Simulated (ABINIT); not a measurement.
CuO (Tenorite):

```
CELL_PARAMETERS angstrom
2.34185 -1.71130 0.00000
2.34185 1.71130 0.00000
-0.85003 0.00000 5.05787
ATOMIC_POSITIONS crystal
Cu 0.50000 0.00000 0.50000
Cu 0.00000 0.50000 0.00000
O 0.41840 0.58160 0.75000
O 0.58160 0.41840 0.25000
```

Base run:

| Quantity | Value |
| --- | --- |
| Program | ABINIT 10.8.3 (patched build) |
| Functional | PBE |
| Potentials or basis | JTH PAW PBE v2.0 |
| Cutoff | 707 eV |
| k mesh | 8 × 8 × 4 |
| Occupations | fermi-dirac, width 0.05 eV |
| Spin | no spin polarisation |

Its results: band gap on the k mesh none (metal or under the smearing width); pressure 5.6 GPa; largest force 0.266 eV/Å.

Question: After a change of settings the same cell gave: band gap on the k mesh none (metal or under the smearing width); pressure -2.5 GPa; largest force 0.337 eV/Å. Which change was it?
A. potentials or basis from JTH PAW PBE v2.0 to unnamed-code NC PBE; cutoff from 707 eV to 1252 eV
B. functional from PBE to PBEsol; k mesh from 8 × 8 × 4 to 10 × 10 × 5
C. potentials or basis from JTH PAW PBE v2.0 to SPMS NC PBE v1.0; cutoff from 707 eV to 1088 eV
D. potentials or basis from JTH PAW PBE v2.0 to SG15 NC PBE v1.2; cutoff from 707 eV to 1143 eV

Answer: B.

Caveats: the run has no spin polarisation; semilocal functionals often make such compounds metallic where correlation or magnetic order opens a gap, which also shifts bond lengths; the PAW data sets were made with another functional, which shifts forces and pressure a little (some runs).

Wall times with 4 atoms in the input: PBE single point (4 runs), 3.5 to 7.4 min each on one thread of Arm Neoverse V1; PBEsol band structure, 6.7 min on one thread of Arm Neoverse V2. Launch command: `abinit run.abi > log 2>&1`. Each time covers all that its run computed. The hosts were shared, so the times are rough.
